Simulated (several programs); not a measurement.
CaZn2Sb2 in the CaAl2Si2 structure, relaxed with r2SCAN in the unnamed code, was computed with several methods. Space group P-3m1 (No. 164), trigonal; a = 4.441 Å, c = 7.460 Å in the conventional setting, 25.48 Å³ an atom. Around Ca lie 6 Sb at 3.21 Å; around Zn lie 4 Sb at 2.69–2.79 Å; around Sb lie 4 Zn at 2.69–2.79 Å and 3 Ca at 3.21 Å. Spin-unpolarised throughout. Whether this structure exists isn't addressed.

```
Ca Zn Sb
1.0
     4.44097    0.00000    0.00000
    -2.22049    3.84599    0.00000
     0.00000    0.00000    7.45985
Ca Zn Sb
1 2 2
Direct
  0.00000 0.00000 0.00000
  0.33333 0.66667 0.63207
  0.66667 0.33333 0.36793
  0.33333 0.66667 0.25856
  0.66667 0.33333 0.74144
```

Gaps and times are for a single point on this cell; volume and bulk modulus come from each method's own relaxation or energy curve at fixed shape, which is too stiff where a cell has free coordinates or axes. Times are rough, from shared hosts (Arm Neoverse V1; Intel Xeon 6975P-C). A double dagger marks a value from a curve with shape and coordinates held. A star marks a curve whose lowest point is an end point. PM7 (MOPAC), GFN1-xTB (tblite), GFN2-xTB (tblite) treat a cluster of cells at its zone centre, which samples few k points: where these miss a band edge, the gap comes out too large for that reason alone. Gaps from k meshes are read at a limited set of points (mesh, symmetry points, PBE's band edges), so each method's own least gap may be somewhat smaller. xTB and the PM methods were fitted mostly to molecules, and can miss a solid's gap by electronvolts. Minimal bases can be far off for gaps. Times of the plane-wave ladder aren't listed, since it ran on unlike processors and cards. d marks a direct gap, i an indirect one (no mark: not told apart), a dash a value that wasn't computed or didn't pass its checks.

```
                              method              kind      gap (eV)  own volume (Å³/atom)  bulk modulus (GPa)  atoms computed  processor time
                              PBEsol         semilocal             –                 24.77                   –               5               –
light PBE (260 eV and a coarse mesh)  light plane-wave  overlap 0.16                     –                   –               5           1.9 s
                                 PBE         semilocal  overlap 0.19                 26.12                 47‡               5               –
                   GFN1-xTB (tblite)     tight binding          0.45                26.72‡                 42‡         cluster               –
                              r2SCAN         semilocal        0.14 d                 25.48                 54‡               5               –
                                 LDA         semilocal  overlap 0.30                 23.80                   –               5               –
                      PBE/SZV (CP2K)       small basis        0.60 i               27.83*‡                47*‡               5               –
                   GFN2-xTB (tblite)     tight binding          4.73                     –                   –         cluster               –
                     PBE/DZVP (CP2K)       small basis  overlap 0.13                26.62‡                 46‡               5               –
                             PBE+SOC         semilocal  overlap 0.33                     –                   –               5               –
                         PM7 (MOPAC)    semi-empirical          2.39                     –                   –         cluster               –
                               HSE06            hybrid        0.48 d                     –                   –               5               –
                                PBE0            hybrid        1.05 d                     –                   –               5               –
```

**Question.** How far from the measured values lie the methods that can be set against them?

**Answer.**
- Volume, measured 25.37 Å³ an atom: PBEsol -2.4 %, PBE +2.9 %, r2SCAN +0.4 %, LDA -6.2 %.
The calculations are for a static lattice; samples hold vibrations, temperature and, in optical gaps, excitons. A measured value is shown where most reports agree with it, and only for the quantities listed. Sources: 25.37 Å³ an atom (from the lattice constants; a; 173 K; “Properties of single crystalline AZn2Sb2 (A=Ca,Eu,Yb)”; 2012; arxiv:1202.4004).

Only the rows marked +SOC include spin-orbit coupling.
